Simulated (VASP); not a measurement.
# Ion-clamped dielectric tensor for 5 systems

PBE, ion-clamped dielectric tensor and Born charges, VASP 6.6.1. Geometry: relaxed with this functional. Cutoff, mesh and other numerical settings are chosen for each system.

| System | Space group | k mesh | Ion-clamped dielectric constant, mean | Refractive index at zero frequency, mean |
|---|---|---|---|---|
| C | Fd-3m | 14 × 14 × 14 | 5.85 | 2.42 |
| MgO | Fm-3m | 16 × 16 × 16 | 3.16 | 1.78 |
| Si | Fd-3m | 16 × 16 × 16 | 12.99 | 3.60 |
| BaTe | Fm-3m | 16 × 16 × 16 | 5.98 | 2.45 |
| PbTe | Fm-3m | 16 × 16 × 16 | 26.37 | 5.13 |

Limits: the cell was relaxed beforehand at a higher cutoff and on a dense mesh; whether these settings would do for relaxing it wasn't tried; spin-orbit coupling is left out, which matters most with heavy elements.

## Input for C (Fd-3m)

INCAR:
```
  PREC = Accurate
  ENCUT = 640
  EDIFF = 1E-8
  ISMEAR = 0
  SIGMA = 0.02
  LREAL = F
  LASPH = T
  ALGO = Normal
  NELM = 120
  LWAVE = F
  LCHARG = F
  GGA = PE
  LEPSILON = T
  KPAR = 2
```

KPOINTS:
```
Automatic mesh
0
Gamma
  14 14 14
  0 0 0
```

POSCAR:
```
C
1.0
    0.0000000000      1.7854889786      1.7854889786
    1.7854889786      0.0000000000      1.7854889786
    1.7854889786      1.7854889786      0.0000000000
C
2
Direct
    0.7500000000      0.7500000000      0.7500000000
    0.5000000000      0.5000000000      0.5000000000
```

Commands:
```
cat potpaw_PBE.64/C/POTCAR > POTCAR
mpirun -np 2 vasp_std > vasp.out
```

Cost: 5 timed runs behind this (inputs of 2 atoms) needed 29 s to 12 min of wall time each (median 2.3 min), on 2 MPI ranks of various AMD EPYC and Intel Xeon processors. The hosts were shared, so the times are rough.
